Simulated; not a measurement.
# Nb (Im-3m): a series of runs, part 2 of 2

## 4. Relaxation of cell and atoms, BLYP+D4

Contents of input.yaml:

```yaml
crystal:
  lattice:
    - [-1.66395, 1.66395, 1.66395]
    - [1.66395, -1.66395, 1.66395]
    - [1.66395, 1.66395, -1.66395]
  atoms:
    - { symbol: Nb, position: [0.0, 0.0, 0.0] }
kpoints:
  mp_grid: { grid: [11, 11, 11] }
scf:
  occupations: { method: fermi_dirac, width: 0.05 }
hamiltonian:
  xc: blyp
  dispersion: d4
  pseudopotentials: { kind: all_electron, lapw: { basis_error: 0.001 } }
output:
  forces: true
  stress: true
relax:
  f_tol: 0.02
  max_steps: 60
  cell: {}
```

Potentials or basis: all-electron LAPW, scalar-relativistic.

Run with:

```bash
$ dft run input.yaml --threads 1 --pin off --max-ram 3072MiB --backend cpu --events-out ev --progress --plain --runs-dir out
```

Output:

```text
Warning: RAYON_NUM_THREADS=1 ignored (pool sized by the plan → 1); use --threads N
The last accepted step is kept in <dir> (removed where the run ends without a failure and the disk answers)
LAPW: plane waves up to 7.776 Å⁻¹, error target 1.0e-3 eV per atom; small_component_spin mean_spin; Nb in spheres of 1.398 Å, 29 of its electrons in bands, Dirac shells [] (how accurate: hamiltonian.pseudopotentials.lapw.basis_error, Limitations)
Engine: dft, aarch64-unknown-linux-gnu
Pseudopotentials: kind: all_electron
Pseudopotential: Nb, LAPW, valence charge 29, lapw/all_electron/scalar/gaussian/Nb, Koelling and Harmon's equation, gaussian nucleus
Functional definition: BLYP
  parameter beta = 0.0042
  parameter a = 0.04918
  parameter b = 0.132
  parameter c = 0.2533
  parameter d = 0.349
  exchange = b88_x(beta = beta)
  correlation = lyp_c(a = a, b = b, c = c, d = d)
Crystal: 1 atoms, lattice volume = 18.428 Å³
Basis set: ecut = 230.3677207269458 eV, 141 PW (Γ), exchange–correlation at level 2
Bands: 19, of which v1, the nominal top of the filled ones, is band 15 counted from 1 (14 counted from 0)
Symmetry: 48 space group operations
Space group: Im-3m (ITA 229), of the structure as read, at distance tolerance 2.6e-5 Å
k-points: 56 of 1331
Non-local potential: Nb, projectors of the file, none
Initial density: superposition of atomic densities (chi_scale 0.1, normalization cell)
Initial wavefunctions: plane waves of lowest kinetic energy (no species holds an atomic orbital)
Functional: x = b88, c = lyp
iter 1 solved again at ethr=7.27e-4 eV; its pass at ethr=1.00e-1 eV (dr2=2.11e-1 eV) is discarded
SCF iter   1: F=—  HF=-103959.495562 eV  |F-HF|=—  |Δ(HF+E_count)|=         —  Δρ=3.92e-2  dr2=2.12e-1  ethr=7.27e-4  ⟨swp⟩=2.6  Hψ=6533  notcnv=0
preconditioner: auto → Kerker (q_TF=auto, 2.942 Å⁻¹)  [metal: Δε(μ)=0.080 eV  Ē_g=7.589 eV  σ=0.050 eV  W_gap=0.33  n_scr=12 (ndim 8)  ℏωp=19.3 eV  f_vac=0.000  D(μ)=1.51/eV (n_scr^D=18)]
SCF iter   2: F=—  HF=-103959.167233 eV  |F-HF|=—  |Δ(HF+E_count)|=   3.28e-1  Δρ=1.83e-2  dr2=5.26e-2  ethr=7.27e-4  ⟨swp⟩=2.1  Hψ=3309  notcnv=0
SCF iter   3: F=—  HF=-103959.156855 eV  |F-HF|=—  |Δ(HF+E_count)|=   1.04e-2  Δρ=1.03e-2  dr2=1.95e-2  ethr=1.82e-4  ⟨swp⟩=2.0  Hψ=3084  notcnv=0
SCF iter   4: F=—  HF=-103959.160133 eV  |F-HF|=—  |Δ(HF+E_count)|=   3.28e-3  Δρ=3.99e-3  dr2=3.50e-3  ethr=6.71e-5  ⟨swp⟩=2.0  Hψ=3122  notcnv=0
iter 5 solved again at ethr=6.48e-7 eV; its pass at ethr=1.21e-5 eV (dr2=1.88e-4 eV) is discarded
SCF iter   5: F=—  HF=-103959.161170 eV  |F-HF|=—  |Δ(HF+E_count)|=   1.04e-3  Δρ=9.81e-4  dr2=1.88e-4  ethr=6.48e-7  ⟨swp⟩=2.0  Hψ=5323  notcnv=0
SCF iter   6: F=—  HF=-103959.161162 eV  |F-HF|=—  |Δ(HF+E_count)|=   7.56e-6  Δρ=2.48e-4  dr2=5.97e-6  ethr=6.48e-7  ⟨swp⟩=2.0  Hψ=3067  notcnv=0
SCF iter   7: F=-103959.161170 eV  HF=-103959.161170 eV  |F-HF|=1.65e-7  |Δ(HF+E_count)|=   7.65e-6  Δρ=3.10e-5  dr2=7.74e-8  ethr=2.06e-8  ⟨swp⟩=3.0  Hψ=3222  notcnv=0
SCF 1 converged in 7 iterations: F = -103959.161170 eV  dr2 = 7.74e-8
relax step   1: F+E_penalty+E_count = -103959.16117019 eV  Δ(F+E_penalty+E_count) = +0.000e0 eV  max|allowed force component| = 0.000e0 eV/Å  Δτ_max = 0.0000 Å  P = -1.305 GPa  Ω = 18.428 Å³  (7 SCF iters, accepted)
Crystal: 1 atoms, lattice volume = 17.956 Å³
Basis set: ecut = 234.38613836570687 eV, 141 PW (Γ), exchange–correlation at level 2
Initial density: handed on by an earlier stage of this run
Initial wavefunctions: those handed on with the density
iter 1 solved again at ethr=3.98e-7 eV; its pass at ethr=1.00e-1 eV (dr2=1.15e-4 eV) is discarded
SCF iter   1: F=—  HF=-103959.159107 eV  |F-HF|=—  |Δ(HF+E_count)|=         —  Δρ=9.13e-4  dr2=1.18e-4  ethr=3.98e-7  ⟨swp⟩=4.3  Hψ=5669  notcnv=0
preconditioner: auto → Kerker (q_TF=auto, 2.955 Å⁻¹)  [metal: Δε(μ)=0.010 eV  Ē_g=7.576 eV  σ=0.050 eV  W_gap=0.05  n_scr=12 (ndim 8)  ℏωp=19.6 eV  f_vac=0.000  D(μ)=1.99/eV (n_scr^D=18)]
SCF iter   2: F=—  HF=-103959.158759 eV  |F-HF|=—  |Δ(HF+E_count)|=   3.48e-4  Δρ=2.92e-4  dr2=1.52e-5  ethr=3.98e-7  ⟨swp⟩=2.4  Hψ=3090  notcnv=0
SCF iter   3: F=—  HF=-103959.158745 eV  |F-HF|=—  |Δ(HF+E_count)|=   1.42e-5  Δρ=1.58e-4  dr2=5.05e-6  ethr=5.25e-8  ⟨swp⟩=2.0  Hψ=3066  notcnv=0
SCF iter   4: F=—  HF=-103959.158744 eV  |F-HF|=—  |Δ(HF+E_count)|=   1.06e-6  Δρ=7.51e-5  dr2=1.24e-6  ethr=1.74e-8  ⟨swp⟩=2.0  Hψ=3066  notcnv=0
iter 5 solved again at ethr=3.22e-10 eV; its pass at ethr=4.28e-9 eV (dr2=9.35e-8 eV) is discarded
SCF iter   5: F=-103959.158744 eV  HF=-103959.158744 eV  |F-HF|=4.74e-9  |Δ(HF+E_count)|=   1.80e-7  Δρ=2.07e-5  dr2=9.34e-8  ethr=3.22e-10  ⟨swp⟩=2.0  Hψ=5180  notcnv=0
SCF 2 converged in 5 iterations: F = -103959.158744 eV  dr2 = 9.34e-8
relax step   2: F+E_penalty+E_count = -103959.15874396 eV  Δ(F+E_penalty+E_count) = +2.426e-3 eV  max|allowed force component| = 0.000e0 eV/Å  Δτ_max = 0.0000 Å  P = +3.034 GPa  Ω = 17.956 Å³  (5 SCF iters, rejected (line search))
Crystal: 1 atoms, lattice volume = 18.284 Å³
Basis set: ecut = 231.58011881110787 eV, 141 PW (Γ), exchange–correlation at level 2
iter 1 solved again at ethr=1.14e-7 eV; its pass at ethr=1.00e-1 eV (dr2=3.31e-5 eV) is discarded
SCF iter   1: F=—  HF=-103959.161947 eV  |F-HF|=—  |Δ(HF+E_count)|=         —  Δρ=6.21e-4  dr2=5.65e-5  ethr=1.14e-7  ⟨swp⟩=4.6  Hψ=5726  notcnv=0
preconditioner: auto → Kerker (q_TF=auto, 2.946 Å⁻¹)  [metal: Δε(μ)=0.014 eV  Ē_g=7.465 eV  σ=0.050 eV  W_gap=0.07  n_scr=12 (ndim 8)  ℏωp=19.4 eV  f_vac=0.000  D(μ)=1.99/eV (n_scr^D=18)]
SCF iter   2: F=—  HF=-103959.161782 eV  |F-HF|=—  |Δ(HF+E_count)|=   1.66e-4  Δρ=1.95e-4  dr2=7.04e-6  ethr=1.14e-7  ⟨swp⟩=2.9  Hψ=3165  notcnv=0
SCF iter   3: F=—  HF=-103959.161775 eV  |F-HF|=—  |Δ(HF+E_count)|=   6.83e-6  Δρ=1.06e-4  dr2=2.36e-6  ethr=2.43e-8  ⟨swp⟩=2.0  Hψ=3066  notcnv=0
SCF iter   4: F=—  HF=-103959.161774 eV  |F-HF|=—  |Δ(HF+E_count)|=   5.24e-7  Δρ=5.05e-5  dr2=5.78e-7  ethr=8.14e-9  ⟨swp⟩=2.0  Hψ=3066  notcnv=0
iter 5 solved again at ethr=1.66e-10 eV; its pass at ethr=1.99e-9 eV (dr2=4.82e-8 eV) is discarded
SCF iter   5: F=-103959.161774 eV  HF=-103959.161774 eV  |F-HF|=2.88e-9  |Δ(HF+E_count)|=   8.09e-8  Δρ=1.46e-5  dr2=4.81e-8  ethr=1.66e-10  ⟨swp⟩=2.0  Hψ=5180  notcnv=0
SCF 3 converged in 5 iterations: F = -103959.161774 eV  dr2 = 4.81e-8
relax step   3: F+E_penalty+E_count = -103959.16177425 eV  Δ(F+E_penalty+E_count) = -6.041e-4 eV  max|allowed force component| = 0.000e0 eV/Å  Δτ_max = 0.0000 Å  P = -0.027 GPa  Ω = 18.284 Å³  (5 SCF iters, accepted)
iter 1 solved again at ethr=4.57e-11 eV; its pass at ethr=1.00e-1 eV (dr2=1.33e-8 eV) is discarded
SCF iter   1: F=—  HF=-103959.161775 eV  |F-HF|=—  |Δ(HF+E_count)|=         —  Δρ=8.21e-6  dr2=1.04e-8  ethr=4.57e-11  ⟨swp⟩=7.2  Hψ=6837  notcnv=0  reapply=2
preconditioner: auto → Kerker (q_TF=auto, 2.946 Å⁻¹)  [metal: Δε(μ)=0.019 eV  Ē_g=7.460 eV  σ=0.050 eV  W_gap=0.10  n_scr=12 (ndim 8)  ℏωp=19.4 eV  f_vac=0.000  D(μ)=2.00/eV (n_scr^D=18)]
SCF iter   2: F=-103959.161774 eV  HF=-103959.161774 eV  |F-HF|=2.82e-9  |Δ(HF+E_count)|=   2.97e-7  Δρ=5.65e-6  dr2=5.39e-9  ethr=3.58e-11  ⟨swp⟩=2.0  Hψ=3066  notcnv=0
SCF 4 converged in 2 iterations: F = -103959.161774 eV  dr2 = 5.39e-9
relax step   4: F+E_penalty+E_count = -103959.16177446 eV  Δ(F+E_penalty+E_count) = -2.150e-7 eV  max|allowed force component| = 0.000e0 eV/Å  Δτ_max = 0.0000 Å  P = -0.027 GPa  Ω = 18.284 Å³  stress off target by 2.74e-2 GPa  SCF on the basis re-selected at this cell (its energy is not comparable with the rows above)  (2 SCF iters)
basis re-selected at this cell: Δ(F+E_penalty+E_count) = -2.150e-7 eV, ΔP = -0.000 GPa vs the last step (what re-selecting the basis moved, after the strain that the cell walked since its last selection, with what the two solves' SCF thresholds leave and, on support functions, any second-order correction that the steps lacked; it is no measure of the basis error at this ecutwfc). This SCF's stress stands 2.74e-2 GPa from its target on what of the cell is left free (relax.cell.stress_tol is 5.00e-2 GPa) and its largest allowed force component is 0.00e0 eV/Å (relax.f_tol is 2.00e-2 eV/Å): within both
SCF converged after 2 iterations
Free energy (F): -103959.161774 eV
Harris-Foulkes:  -103959.161774 eV  (|F-HF|=2.82e-9)
Internal energy: -103959.145548 eV  (E = F + TS)
E sigma→0 (E₀):  -103959.153661 eV
Entropy (-TS):   -0.016227 eV (-16.227 meV/atom)
Fermi energy:    20.094189 eV
--- Per-component energies (eV) ---
  E_band       = -3690.654691
  E_kinetic    = 107562.190412
  E_xc         = -3253.340985
  E_electrostatic = -208267.381266  (all electrons and nuclei)
  E_disp       = -0.613708  (pairwise vdW)
  E_smearing   = -0.016227  (= −TS)
  E_closure    = 0.000000  (closes the sum)
  E_atoms      = -103949.736058  (free atoms, spherical and without spin; not in F)
  Σ components = -103959.161774   (vs F -103959.161774, Δ=0.00e0)
  Basis errors (estimates in eV, not in F): energy 2.7e-4 per atom: plane waves 2.4e-4 (1.3e-4 summed), levels above the bands 2.3e-86, relativity 2.0e-7, radial functions 3.4e-5, core shells 2.6e-7; eigenvalues (radial functions only) 1.9e-6; not estimated: angular momenta, meshes, grids; target (lapw.basis_error) 1.0e-3; muffin-tin radii Nb 1.394 Å
--- Forces (eV/Å), atoms counted from 1 ---
  atom   1  Nb     0.00000000    -0.00000000    -0.00000000
  max |Σ_I F_I| component: 2.14e-31 eV/Å
--- Stress (GPa, compression-positive) ---
       -0.027367       0.000000      -0.000000
        0.000000      -0.027367       0.000000
       -0.000000       0.000000      -0.027367
  P = ⅓ Tr σ = -0.0274 GPa (-0.274 kbar)
--- Relaxed structure (3 steps of the walk, 2 accepted, 1 SCFs on fresh bases) ---
  F+E_penalty+E_count = -103959.16177446 eV   max|allowed force component| = 0.000e0 eV/Å   (the final SCF, on the basis selected at the relaxed cell)
  cell:  # Å, volume = 18.2836 Å³
    - [-1.6595886214510296, 1.6595886214510296, 1.6595886214510296]
    - [1.6595886214510296, -1.6595886214510296, 1.6595886214510296]
    - [1.6595886214510296, 1.6595886214510296, -1.6595886214510296]
  atoms:
    - { symbol: Nb, position: [0.0, 0.0, 0.0] }
```

Run time: 12 s. Hardware: 1 thread of Arm Neoverse V1, shared host; peak memory 0.26 GiB.

What came out:

```yaml
Free_energy: -103959.1618 eV
Relaxed_volume: 18.28 Å³/atom
Relaxed_cell: a = 2.874 Å, b = 2.874 Å, c = 2.874 Å, α = 109.47°, β = 109.47°, γ = 109.47°
Space_group_after_relaxing_to_0.05_Å: Im-3m (No. 229)
Energy_gained_by_relaxing: 0.6 meV/atom
Ionic_steps: 3
Pressure_after_relaxing: 0.0 GPa
```

The path:
| step | energy change (eV) | largest force (eV/Å) | volume (Å³) |
| --- | --- | --- | --- |
| 1 | 0.0000 | 0.0000 | 18.43 |
| 2 | -0.0006 | 0.0000 | 18.28 |
| 3 | -0.0006 | 0.0000 | 18.28 |

Final structure:
```xyz
1
Lattice="-1.6596 1.6596 1.6596 1.6596 -1.6596 1.6596 1.6596 1.6596 -1.6596" Properties=species:S:1:pos:R:3 pbc="T T T"
Nb    0.0000    0.0000    0.0000
```

## 5. Relaxation of cell and atoms, revPBE

Edit input.yaml of step 4 so:

```diff
@@ -12,4 +12,3 @@
 hamiltonian:
-  xc: blyp
-  dispersion: d4
+  xc: revpbe
   pseudopotentials: { kind: all_electron, lapw: { basis_error: 0.001 } }
@@ -19,3 +18,3 @@
 relax:
-  f_tol: 0.02
+  f_tol: 0.005
   max_steps: 60
```

Potentials or basis: all-electron LAPW, scalar-relativistic.

Run with:

```bash
$ dft run input.yaml --threads 1 --pin off --max-ram 3072MiB --backend cpu --events-out ev --progress --plain --runs-dir out
```

Output:

```text
Warning: RAYON_NUM_THREADS=1 ignored (pool sized by the plan → 1); use --threads N
[... 1 set-up line as earlier in the session ...]
LAPW: plane waves up to 7.797 Å⁻¹, error target 1.0e-3 eV per atom; small_component_spin mean_spin; Nb in spheres of 1.398 Å, 29 of its electrons in bands, Dirac shells [] (how accurate: hamiltonian.pseudopotentials.lapw.basis_error, Limitations)
[... 3 set-up lines as earlier in the session ...]
Functional definition: revPBE
  parameter kappa = 1.245
[... 3 set-up lines as earlier in the session ...]
Crystal: 1 atoms, lattice volume = 18.428 Å³
Basis set: ecut = 231.60624153145542 eV, 141 PW (Γ), exchange–correlation at level 2
Bands: 19, of which v1, the nominal top of the filled ones, is band 15 counted from 1 (14 counted from 0)
[... 2 set-up lines as earlier in the session ...]
k-points: 56 of 1331
[... 3 set-up lines as earlier in the session ...]
Functional: x = revpbe(κ = 1.245, μ = 0.2195149727645171), c = pbe(β = 0.06672455060314922)
iter 1 solved again at ethr=1.09e-3 eV; its pass at ethr=1.00e-1 eV (dr2=3.15e-1 eV) is discarded
SCF iter   1: F=—  HF=-103951.079534 eV  |F-HF|=—  |Δ(HF+E_count)|=         —  Δρ=4.74e-2  dr2=3.16e-1  ethr=1.09e-3  ⟨swp⟩=2.3  Hψ=6495  notcnv=0
preconditioner: auto → Kerker (q_TF=auto, 2.942 Å⁻¹)  [metal: Δε(μ)=0.109 eV  Ē_g=7.719 eV  σ=0.050 eV  W_gap=0.50  n_scr=12 (ndim 8)  ℏωp=19.3 eV  f_vac=0.000  D(μ)=0.96/eV (n_scr^D=12)]
SCF iter   2: F=—  HF=-103950.650754 eV  |F-HF|=—  |Δ(HF+E_count)|=   4.29e-1  Δρ=2.28e-2  dr2=8.45e-2  ethr=1.09e-3  ⟨swp⟩=2.1  Hψ=3295  notcnv=0
SCF iter   3: F=—  HF=-103950.627911 eV  |F-HF|=—  |Δ(HF+E_count)|=   2.28e-2  Δρ=1.22e-2  dr2=2.87e-2  ethr=2.92e-4  ⟨swp⟩=2.0  Hψ=2947  notcnv=0
SCF iter   4: F=—  HF=-103950.628112 eV  |F-HF|=—  |Δ(HF+E_count)|=         —  Δρ=4.54e-3  dr2=4.67e-3  ethr=9.90e-5  ⟨swp⟩=2.0  Hψ=2974  notcnv=0
the basis was enlarged: its passes take 229.7 KiB over the memory plan, 1 of 1 planned eigensolver slots
iter 5 solved again at ethr=8.06e-7 eV; its pass at ethr=1.61e-5 eV (dr2=2.34e-4 eV) is discarded
SCF iter   5: F=—  HF=-103950.628714 eV  |F-HF|=—  |Δ(HF+E_count)|=   6.01e-4  Δρ=1.12e-3  dr2=2.33e-4  ethr=8.06e-7  ⟨swp⟩=2.0  Hψ=5180  notcnv=0
SCF iter   6: F=—  HF=-103950.628708 eV  |F-HF|=—  |Δ(HF+E_count)|=   5.56e-6  Δρ=2.61e-4  dr2=7.32e-6  ethr=8.04e-7  ⟨swp⟩=2.0  Hψ=3066  notcnv=0
SCF iter   7: F=-103950.628709 eV  HF=-103950.628709 eV  |F-HF|=2.45e-8  |Δ(HF+E_count)|=   1.18e-6  Δρ=2.11e-5  dr2=3.34e-8  ethr=2.52e-8  ⟨swp⟩=2.0  Hψ=3066  notcnv=0
SCF 1 converged in 7 iterations: F = -103950.628709 eV  dr2 = 3.34e-8
relax step   1: F+E_penalty+E_count = -103950.62870923 eV  Δ(F+E_penalty+E_count) = +0.000e0 eV  max|allowed force component| = 0.000e0 eV/Å  Δτ_max = 0.0000 Å  P = +0.025 GPa  Ω = 18.428 Å³  (7 SCF iters, accepted)
[... 2 set-up lines as earlier in the session ...]
iter 1 solved again at ethr=4.32e-11 eV; its pass at ethr=1.00e-1 eV (dr2=1.25e-8 eV) is discarded
SCF iter   1: F=—  HF=-103950.628709 eV  |F-HF|=—  |Δ(HF+E_count)|=         —  Δρ=1.42e-5  dr2=1.78e-8  ethr=4.32e-11  ⟨swp⟩=7.8  Hψ=6984  notcnv=0  reapply=3
preconditioner: auto → Kerker (q_TF=auto, 2.942 Å⁻¹)  [metal: Δε(μ)=0.059 eV  Ē_g=7.450 eV  σ=0.050 eV  W_gap=0.27  n_scr=12 (ndim 8)  ℏωp=19.3 eV  f_vac=0.000  D(μ)=1.77/eV (n_scr^D=18)]
SCF iter   2: F=-103950.628709 eV  HF=-103950.628709 eV  |F-HF|=8.92e-9  |Δ(HF+E_count)|=   6.16e-9  Δρ=8.30e-6  dr2=5.59e-9  ethr=4.32e-11  ⟨swp⟩=2.5  Hψ=3098  notcnv=0
SCF 2 converged in 2 iterations: F = -103950.628709 eV  dr2 = 5.59e-9
relax step   2: F+E_penalty+E_count = -103950.62870926 eV  Δ(F+E_penalty+E_count) = -2.627e-8 eV  max|allowed force component| = 0.000e0 eV/Å  Δτ_max = 0.0000 Å  P = +0.026 GPa  Ω = 18.428 Å³  stress off target by 2.64e-2 GPa  SCF on the basis re-selected at this cell (its energy is not comparable with the rows above)  (2 SCF iters)
basis re-selected at this cell: Δ(F+E_penalty+E_count) = -2.627e-8 eV, ΔP = +0.001 GPa vs the last step (what re-selecting the basis moved, after the strain that the cell walked since its last selection, with what the two solves' SCF thresholds leave and, on support functions, any second-order correction that the steps lacked; it is no measure of the basis error at this ecutwfc). This SCF's stress stands 2.64e-2 GPa from its target on what of the cell is left free (relax.cell.stress_tol is 5.00e-2 GPa) and its largest allowed force component is 0.00e0 eV/Å (relax.f_tol is 5.00e-3 eV/Å): within both
SCF converged after 2 iterations
Free energy (F): -103950.628709 eV
Harris-Foulkes:  -103950.628709 eV  (|F-HF|=8.92e-9)
Internal energy: -103950.614038 eV  (E = F + TS)
E sigma→0 (E₀):  -103950.621374 eV
Entropy (-TS):   -0.014671 eV (-14.671 meV/atom)
Fermi energy:    19.432937 eV
--- Per-component energies (eV) ---
  E_band       = -3710.688400
  E_kinetic    = 107546.071520
  E_xc         = -3244.872437
  E_electrostatic = -208251.813121  (all electrons and nuclei)
  E_smearing   = -0.014671  (= −TS)
  E_closure    = 0.000000  (closes the sum)
  E_atoms      = -103940.864943  (free atoms, spherical and without spin; not in F)
  Σ components = -103950.628709   (vs F -103950.628709, Δ=0.00e0)
  Basis errors (estimates in eV, not in F): energy 2.4e-4 per atom: plane waves 1.9e-4 (1.1e-4 summed), levels above the bands 6.1e-85, relativity 3.6e-8, radial functions 4.2e-5, core shells 2.3e-7; eigenvalues (radial functions only) 1.8e-6; not estimated: angular momenta, meshes, grids; target (lapw.basis_error) 1.0e-3; muffin-tin radii Nb 1.398 Å
--- Forces (eV/Å), atoms counted from 1 ---
  atom   1  Nb    -0.00000000    -0.00000000     0.00000000
  max |Σ_I F_I| component: 7.23e-31 eV/Å
--- Stress (GPa, compression-positive) ---
        0.026400       0.000000      -0.000000
        0.000000       0.026400       0.000000
       -0.000000       0.000000       0.026400
  P = ⅓ Tr σ = 0.0264 GPa (0.264 kbar)
--- Relaxed structure (1 steps of the walk, 1 accepted, 1 SCFs on fresh bases) ---
  F+E_penalty+E_count = -103950.62870926 eV   max|allowed force component| = 0.000e0 eV/Å   (the final SCF, on the basis selected at the relaxed cell)
  cell:  # Å, volume = 18.4281 Å³
    - [-1.66395, 1.66395, 1.66395]
    - [1.66395, -1.66395, 1.66395]
    - [1.66395, 1.66395, -1.66395]
  atoms:
    - { symbol: Nb, position: [0.0, 0.0, 0.0] }
```

Run time: 5.7 s. Hardware: 1 thread of Arm Neoverse V1, shared host; peak memory 0.25 GiB.

Results:

```yaml
Free_energy: -103950.6287 eV
Energy_gained_by_relaxing: 0.0 meV/atom
Ionic_steps: 2
Pressure_after_relaxing: 0.0 GPa
```

Final structure:
```
CELL_PARAMETERS angstrom
-1.66395 1.66395 1.66395
1.66395 -1.66395 1.66395
1.66395 1.66395 -1.66395
ATOMIC_POSITIONS crystal
Nb 0.00000 0.00000 0.00000
```

## 6. The runs side by side

| task | level | cell | cutoff (eV) | smearing | gap on the mesh (eV) | pressure (GPa) | relaxed volume (Å³/atom) |
| --- | --- | --- | --- | --- | --- | --- | --- |
| single point | PBE | as given | 217 | gaussian 0.028 eV | none | -1.7 | - |
| single point | PBE | as given | 217 | gaussian 0.05 eV | none | -1.8 | - |
| relaxation of cell and atoms | BLYP+D4 | relaxed | - | fermi-dirac 0.05 eV | - | 0.0 | 18.28 |
| relaxation of cell and atoms | revPBE | relaxed | - | fermi-dirac 0.05 eV | - | 0.0 | 18.43 |

Alike in all rows: potentials or basis all-electron LAPW, scalar-relativistic; no spin polarisation; k mesh 11 × 11 × 11; basis error allowed 0.001 eV/atom.

Compare energies only between runs with the same functional and basis.
